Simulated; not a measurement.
**Band structure of ZrCu**

```yaml
crystal:
  lattice:
    - [3.24219, 0.00000, 0.00000]
    - [0.00000, 4.13822, 0.00000]
    - [-1.51036, 0.00000, 5.29850]
  atoms:
    - { symbol: Zr, position: [0.35260, 0.75000, 0.19368] }
    - { symbol: Zr, position: [0.64740, 0.25000, 0.80632] }
    - { symbol: Cu, position: [0.05922, 0.75000, 0.63770] }
    - { symbol: Cu, position: [0.94078, 0.25000, 0.36230] }
```

Atoms are numbered in the order listed.

Structure from Materials Project entry mp-1067210 (possibly hypothetical), not relaxed further.

Level of theory: DFT, r2SCAN, all-electron LAPW, scalar-relativistic.

Numerical set-up: a Γ-centred 13×10×8 k mesh, Fermi–Dirac smearing of 0.03 eV, basis error target 0.5 meV/atom, no spin polarisation.

Points in fractions of the reciprocal vectors of this cell: Γ (0, 0, 0), Z (0, 0.5, 0), D (0, 0.5, 0.5), B (0, 0, 0.5), A (-0.5, 0, 0.5), E (-0.5, 0.5, 0.5), C2 (-0.5, 0.5, 0). The path joins them by straight lines in the order Γ–Z–D–B–Γ–A–E–Z–C2; legs that retrace an earlier one aren't tabulated. Energies are in eV from the Fermi level.

Q: Metal or insulator at this level of theory?

A: No gap opens: metallic or semimetallic.

Q: Tabulate bands 47 to 52, counted from the lowest band of the run, along the path.

A: 
| k (1/Å) | point | band 47 | band 48 | band 49 | band 50 | band 51 | band 52 |
| --- | --- | --- | --- | --- | --- | --- | --- |
| 0.00 | Γ | -0.95 | -0.68 | -0.16 | 0.75 | 2.27 | 2.55 |
| 0.19 |  | -0.88 | -0.81 | -0.22 | 0.66 | 2.02 | 2.09 |
| 0.38 |  | -1.55 | -0.51 | -0.25 | 0.40 | 1.61 | 1.82 |
| 0.57 |  | -1.55 | -0.34 | -0.16 | 0.04 | 1.43 | 1.88 |
| 0.76 | Z | -0.81 | -0.81 | -0.05 | -0.05 | 1.55 | 1.55 |
| 0.91 |  | -1.03 | -1.03 | 0.09 | 0.09 | 1.63 | 1.63 |
| 1.06 |  | -1.45 | -1.45 | 0.31 | 0.31 | 1.83 | 1.83 |
| 1.20 |  | -1.81 | -1.81 | 0.47 | 0.47 | 2.09 | 2.09 |
| 1.35 | D | -1.95 | -1.95 | 0.53 | 0.53 | 2.21 | 2.21 |
| 1.54 |  | -2.17 | -1.55 | 0.13 | 0.88 | 1.77 | 2.24 |
| 1.73 |  | -1.63 | -1.35 | -0.28 | 1.12 | 1.28 | 2.45 |
| 1.92 |  | -1.29 | -0.71 | -0.56 | 0.90 | 1.09 | 2.40 |
| 2.11 | B | -1.30 | -0.64 | -0.07 | 0.75 | 0.80 | 2.30 |
| 2.26 |  | -1.27 | -0.65 | -0.08 | 0.82 | 0.89 | 2.30 |
| 2.41 |  | -1.17 | -0.66 | -0.12 | 0.81 | 1.29 | 2.32 |
| 2.56 |  | -1.03 | -0.67 | -0.15 | 0.77 | 1.86 | 2.39 |
| 2.70 | Γ | -0.95 | -0.68 | -0.16 | 0.75 | 2.27 | 2.55 |
| 2.96 |  | -1.03 | -0.55 | 0.06 | 0.78 | 1.26 | 2.12 |
| 3.21 |  | -1.20 | -0.29 | -0.10 | 0.64 | 0.99 | 1.47 |
| 3.47 |  | -1.23 | -0.92 | -0.35 | 0.52 | 0.88 | 1.63 |
| 3.72 | A | -1.22 | -1.19 | -0.13 | 0.38 | 0.48 | 1.05 |
| 3.91 |  | -1.49 | -1.15 | 0.01 | 0.17 | 0.54 | 0.77 |
| 4.10 |  | -1.47 | -1.18 | -0.27 | 0.08 | 0.35 | 0.58 |
| 4.29 |  | -1.27 | -0.88 | -0.38 | -0.22 | 0.21 | 0.37 |
| 4.48 | E | -0.91 | -0.91 | -0.37 | -0.37 | 0.23 | 0.23 |
| 4.74 |  | -1.03 | -1.03 | -0.09 | -0.09 | 0.35 | 0.35 |
| 4.99 |  | -0.99 | -0.99 | 0.01 | 0.01 | 0.66 | 0.66 |
| 5.25 |  | -0.80 | -0.80 | -0.17 | -0.17 | 1.25 | 1.25 |
| 5.50 | Z | -0.81 | -0.81 | -0.05 | -0.05 | 1.55 | 1.55 |
| 5.75 |  | -0.74 | -0.74 | -0.21 | -0.21 | 1.23 | 1.23 |
| 6.01 |  | -0.91 | -0.91 | -0.06 | -0.06 | 0.61 | 0.61 |
| 6.26 |  | -1.06 | -1.06 | -0.13 | -0.13 | 0.33 | 0.33 |
| 6.51 | C2 | -1.06 | -1.06 | -0.43 | -0.43 | 0.31 | 0.31 |

Timing: the run behind this (4 atoms in its input) took 12 min of wall time on one thread (processor not recorded). The command was `dft run input.yaml --threads 1 --pin off --max-ram 4096MiB --backend cpu --events-out ev --progress --plain --runs-dir out`. The program was a development build.
